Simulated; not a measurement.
**NbMoW: the effect of target pressure**

Crystal: NbMoW.

```
W Mo Nb
1.0
     0.00000    2.27316    6.80817
     1.60428    0.00000    6.80817
     1.60428    2.27316    0.00000
W Mo Nb
1 1 1
Direct
  0.66307 0.66307 0.33693
  0.00325 0.00325 0.99675
  0.33368 0.33368 0.66632
```

The cell comes from a database or a generator and needn't be the stable form of this composition.

Alike in all runs:

- Program: an electronic-structure code
- Task: relaxation of cell and atoms
- Functional: PBEsol
- Potentials or basis: built-in PAW
- Cutoff: 420 eV (not typed: the program's choice for these potentials)
- k mesh: 10 × 10 × 10
- Occupations: fermi-dirac, width 0.05 eV
- Spin: no spin polarisation

Each run relaxes the cell or the atoms first.

```csv
target pressure,relaxed volume (Å³/atom)
0 GPa,16.07
2 GPa,15.95
5 GPa,?
10 GPa,15.50
20 GPa,15.03
30 GPa,14.61
```

Question: What does the run with target pressure 5 GPa give?

Answer: Relaxed volume 15.77 Å³/atom.

Worked out: In Murnaghan's law V^(-B') rises as a straight line in P. The other rows fit best with B' = 3.9, V0 = 16.07 Å³/atom and B0 = 260 GPa, which gives 15.77 Å³/atom at 5 GPa, against the run's 15.77.

Caveats: the plane-wave basis is chosen anew once the cell has moved, so the energies of steps on either side of that aren't comparable; the PAW data sets come from PBE, with cores solved anew for the run's functional, which leaves a small shift of forces and pressure.

Run times: 6 timed runs behind this (PBEsol cell relaxation; inputs of 3 atoms) took 74 to 85 s of wall time each (median 76 s), on 2 threads of Intel Xeon Platinum 8259CL (Skylake/Cascade Lake). Launch command: `dft run input.yaml --threads 2 --pin off --max-ram 5632MiB --backend cpu --events-out ev --progress --plain --runs-dir out`. The hosts were shared, so the times are rough. The program was a development build.
